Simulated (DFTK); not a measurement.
Runs of DFTK 0.8.2 on TiPd. Symmetry: P4/mmm, No. 123, tetragonal system. Conventional cell: a = 2.815 Å, b = 2.815 Å, c = 3.866 Å, α = 90.00°, β = 90.00°, γ = 90.00°. Around Pd (site symmetry 4/mmm) lie 8 Ti at 2.77 Å and 4 Pd at 2.81 Å. Ti (site symmetry 4/mmm) is surrounded by 8 Pd at 2.77 Å and 4 Ti at 2.81 Å. The cell comes from a database or a generator and needn't be the stable form of this composition.

```csv
level,gap on the mesh (eV),pressure (GPa)
TASK,none,3.8
PBEsol,none,-3.9
SCAN,none,-2.6
r2SCAN,none,-0.9
TPSS,none,(a)
LDA,none,(b)
BJ06,none,-
```

Alike in all rows: task band structure; potentials or basis SG15 1.2 (PBE); no spin polarisation; cell as given; k mesh 7 × 7 × 6; cutoff (eV) 1225; smearing fermi-dirac 0.05 eV.

**Question.** Estimate the missing entries.

**Answer.** (a) -0.4; (b) -9.2.

Caveats: the potentials were made for another functional, which shifts forces and pressure; the program warned that the kinetic-energy density falls under its von Weizsäcker bound, which can give unphysical results (some runs); the program leaves the constant c of mgga_x_tb09 at 1, so the potential is Becke-Johnson's (BJ06) and not Tran and Blaha's, with levels but no total energy (some runs).

A k mesh can miss the band edges, and the runs leave out spin-orbit coupling on Pd.

A gap of «none» marks a metal or a gap under the smearing width.

Time and hardware: 7 timed runs behind this (inputs of 2 atoms) took 2.1 to 19 min of wall time each (median 5.3 min), on one thread of Intel Xeon 6975P-C (Granite Rapids). Among them: LDA band structure, 2.1 min; PBEsol band structure, 2.2 min; r2SCAN band structure, 4.7 min; TASK band structure, 5.3 min; SCAN band structure, 5.5 min; TPSS band structure, 19 min. Each time covers all that its run computed. The hosts were shared, so the times are rough.
